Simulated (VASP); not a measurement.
Here is a VASP 6.6.1 calculation.

INCAR

```
SYSTEM = Ga2Cu
ALGO = Normal
EDIFF = 1E-7
ENCUT = 520
GGA = PE
ISIF = 2
ISMEAR = -1
LASPH = .True.
LCHARG = .False.
LREAL = .False.
LWAVE = .False.
NBANDS = 26
NELM = 100
PREC = Accurate
SIGMA = 0.05
```

KPOINTS

```
k-points
0
Gamma
  9 9 5
  0 0 0
```

POSCAR

```
Ga2Cu
1.0
    2.8300000000      0.0000000000      0.0000000000
    0.0000000000      2.8300000000      0.0000000000
    0.0000000000      0.0000000000      5.8390000000
Ga Cu
2 1
Direct
    0.5000000000      0.5000000000      0.7050000000
    0.5000000000      0.5000000000      0.2950000000
    0.0000000000      0.0000000000      0.0000000000
```

Potentials or basis: VASP PAW PBE potentials, release 64 (Ga_d, Cu).

Command:

```console
$ cat potpaw_PBE.64/Ga_d/POTCAR potpaw_PBE.64/Cu/POTCAR > POTCAR
$ mpirun -np 1 vasp_std > vasp.out
```

Task: Estimate the largest force.

Result: 0.926 eV/Å.

Task: Estimate the pressure.

Result: 1.6 GPa.

Task: Predict the band gap on the k mesh.

Result: None (metal or under the smearing width).

Forces on the atoms (eV/Å):
```
Ga   0.000  0.000  0.926
Ga   0.000  0.000 -0.926
Cu   0.000  0.000  0.000
```

Cost: the PBE single point behind this (3 atoms in its input) needed 33 s of wall time on one MPI rank of AMD EPYC 9R45 (Zen 5). The host was shared, so the time is rough.
